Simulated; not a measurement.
## SrClF: what symmetry allows forces and stress to be

```
CELL_PARAMETERS angstrom
4.30831 0.00000 0.00000
0.00000 4.30831 0.00000
0.00000 0.00000 6.84803
ATOMIC_POSITIONS crystal
Sr 0.50000 0.00000 0.21753
Sr 0.00000 0.50000 0.78247
Cl 0.50000 0.00000 0.60917
Cl 0.00000 0.50000 0.39083
F 0.00000 0.00000 0.00000
F 0.50000 0.50000 0.00000
```

Method: DFT PBEsol, scalar-relativistic, plane waves, PAW.

Settings: cutoff 420 eV, Γ-centred mesh 6×6×4 on the computed 6-atom cell, Gaussian smearing of 0.02 eV; no spin polarisation.

This distorted cell has space group P4/nmm, with 16 operations.

Question: Without a calculation: in which directions can each atom feel a force?

Answer: A force must be left unchanged by every operation that keeps its atom in place, so it lies in the space that those operations leave fixed. Atoms that the group maps onto each other feel forces of one size.
| atom | site symmetry | operations at the site | equivalent to atom | allowed force (Cartesian) |
| --- | --- | --- | --- | --- |
| Sr1 | 4mm | 8 | 1 | along (0.00, 0.00, 1.00) |
| Sr2 | 4mm | 8 | 1 | along (0.00, 0.00, 1.00) |
| Cl3 | 4mm | 8 | 3 | along (0.00, 0.00, 1.00) |
| Cl4 | 4mm | 8 | 3 | along (0.00, 0.00, 1.00) |
| F5 | -4m2 | 8 | 5 | none |
| F6 | -4m2 | 8 | 5 | none |

That leaves 2 independent force components of 18. A relaxation in this cell that keeps the symmetry moves the atoms in these directions alone.

Question: And the stress tensor?

Answer: It must be invariant under the point group, which leaves 2 independent components: yz, xz, xy vanish; xx = yy.

Question: Do the computed values obey this?

Answer: Yes. Forces (eV/Å):
```
Sr1  0.000  0.000 -1.612
Sr2  0.000  0.000  1.612
Cl3  0.000  0.000  1.384
Cl4  0.000  0.000 -1.384
F5   0.000  0.000  0.000
F6   0.000  0.000  0.000
```

Stress (GPa, compression positive, xx yy zz yz xz xy): -4.83 -4.83 0.62 0.00 0.00 0.00. The program imposes the same operations on density, forces and stress, so this confirms the analysis and is no independent test of the calculation.

Time and hardware: the PBEsol single point behind this (6 atoms in its input) needed 5.2 s (wall time) on one thread (processor not recorded). The program was a development build.
